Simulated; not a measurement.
## Calculated ⁸⁷Sr NMR of the central transition for SrH4O3

Cell: a Materials Project structure (computed, not necessarily an observed phase), atoms as given.

Space group P2_1 (No. 4); a = 3.6947, b = 6.8435, c = 6.2097 Å, β = 90.18°.

| site | Wyckoff | site symmetry | x | y | z |
| --- | --- | --- | --- | --- | --- |
| Sr | 2a | 1 | 0.9925 | 0.7542 | 0.3780 |
| H3 | 2a | 1 | 0.7857 | 0.8206 | 0.8813 |
| H4 | 2a | 1 | 0.2052 | 0.8326 | 0.8871 |
| H7 | 2a | 1 | 0.4489 | 0.6035 | 0.0533 |
| H9 | 2a | 1 | 0.5022 | 0.5926 | 0.7092 |
| O11 | 2a | 1 | 0.9926 | 0.8746 | 0.7932 |
| O13 | 2a | 1 | 0.4868 | 0.7436 | 0.0691 |
| O15 | 2a | 1 | 0.4987 | 0.5379 | 0.5637 |

One atom of each set is listed.

All values are calculated (DFT, PBE, plane waves and PAW, scalar-relativistic, 420 eV cutoff, Γ-centred 7×4×4 k-points, Fermi–Dirac smearing 0.02 eV), not measured.

⁸⁷Sr has I = 9/2 and Q = 305.0 mb (Pyykkö 2018); at 21.1 T its Larmor frequency is ν₀ = 39.1 MHz. Only the quadrupole interaction is simulated: positions count from each site's isotropic chemical shift, and shift anisotropy, dipolar and J coupling are left out.

Problem. Simulate the second-order pattern (static powder, Gaussian broadening 9 kHz) of site Sr (8 O at 2.62–2.81 Å).

Solution. The calculation gives C_Q = -29.3 MHz and η = 0.69, so ν_Q = 1.22 MHz and the centre of gravity lies at -905 ppm (-35.3 kHz).

```tsv
offset (kHz)	height
-188.6	0
-181.1	1
-173.6	11
-166.2	30
-158.7	35
-151.2	36
-143.7	37
-136.2	38
-128.7	39
-121.2	41
-113.7	42
-106.3	44
-98.8	46
-91.3	48
-83.8	50
-76.3	53
-68.8	56
-61.3	60
-53.8	65
-46.4	72
-38.9	86
-31.4	100
-23.9	88
-16.4	80
-8.9	77
-1.4	77
6.1	78
13.5	75
21.0	88
28.5	98
36.0	62
43.5	42
51.0	38
58.5	35
66.0	33
73.4	32
80.9	27
88.4	10
95.9	0
103.4	0
```

Without spin–orbit coupling (the program notes it for Sr) the gradients can shift by some per cent, and by up to a factor of two, as the program warns.

Run time: the run behind this (16 atoms in its input) took 45 s (wall time) on one thread of Arm Neoverse V2. Command: `dft run input.yaml --threads 1 --pin off --max-ram 2560MiB --backend cpu --events-out ev --progress --plain --runs-dir out`. The host was shared with other jobs. The program was a development build.
